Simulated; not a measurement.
EuFe2As2:

```
Eu As Fe
1.0
    -1.95310    1.95310    6.06235
     1.95310   -1.95310    6.06235
     1.95310    1.95310   -6.06235
Eu As Fe
1 2 2
Direct
  0.00000 0.00000 0.00000
  0.63750 0.63750 0.00000
  0.36250 0.36250 0.00000
  0.75000 0.25000 0.50000
  0.25000 0.75000 0.50000
```

* Program: an electronic-structure code
* Task: relaxation of cell and atoms
* Functional: PBEsol
* Potentials or basis: built-in PAW
* Cutoff: 420 eV (not typed: the program's choice for these potentials)
* k mesh: 10 × 10 × 10
* Occupations: fermi-dirac, width 0.05 eV
* Spin: collinear spin, ferromagnetic start
* Starting moments: [7.0, 0.0, 0.0, 3.0, 3.0] μB

At the start: volume 18.50 Å³/atom.

Problem. How do energy, volume and symmetry change on relaxing?

Solution. It ends after 8 steps and the volume is 16.01 Å³/atom (-13.5 %); space group I4/mmm (No. 139, to 0.05 Å); moment 6.83 μB per cell.

The path:
| step | energy change (eV) | largest force (eV/Å) | volume (Å³) |
| --- | --- | --- | --- |
| 1 | 0.0000 | 0.9667 | 92.50 |
| 2 | -0.3379 | 0.8931 | 82.52 |
| 3 | -0.4262 | 0.1754 | 82.02 |
| 4 | -0.5000 | 0.5132 | 81.10 |
| 5 | -0.5411 | 0.4462 | 80.61 |
| 6 | -0.5568 | 0.0135 | 80.15 |
| 7 | -0.5569 | 0.0014 | 80.05 |
| 8 | -0.5534 | 0.0014 | 80.05 |

Final structure:
```
Eu As Fe
1.0
    -1.96522    1.96522    5.18204
     1.96522   -1.96522    5.18204
     1.96522    1.96522   -5.18204
Eu As Fe
1 2 2
Direct
  0.00000 0.00000 0.00000
  0.63792 0.63792 0.00000
  0.36208 0.36208 0.00000
  0.75000 0.25000 0.50000
  0.25000 0.75000 0.50000
```

Caveat: the plane-wave basis is chosen anew once the cell has moved, so the energies of steps on either side of that aren't comparable; without U or exact exchange the f levels are misplaced, which can close gaps and shift moments and volumes; only a ferromagnetic start was run, and an antiferromagnetic order may lie lower in energy; the PAW data sets come from PBE, with cores solved anew for the run's functional, which leaves a small shift of forces and pressure.

Timing: the PBEsol cell relaxation behind this (5 atoms in its input) took 7 min of wall time on 2 threads of Arm Neoverse V2, with a peak memory of 1.3 GiB. Command: `dft run input.yaml --threads 2 --pin off --max-ram 5632MiB --backend cpu --events-out ev --progress --plain --runs-dir out`. The host was shared, so the time is rough. The program was a development build.
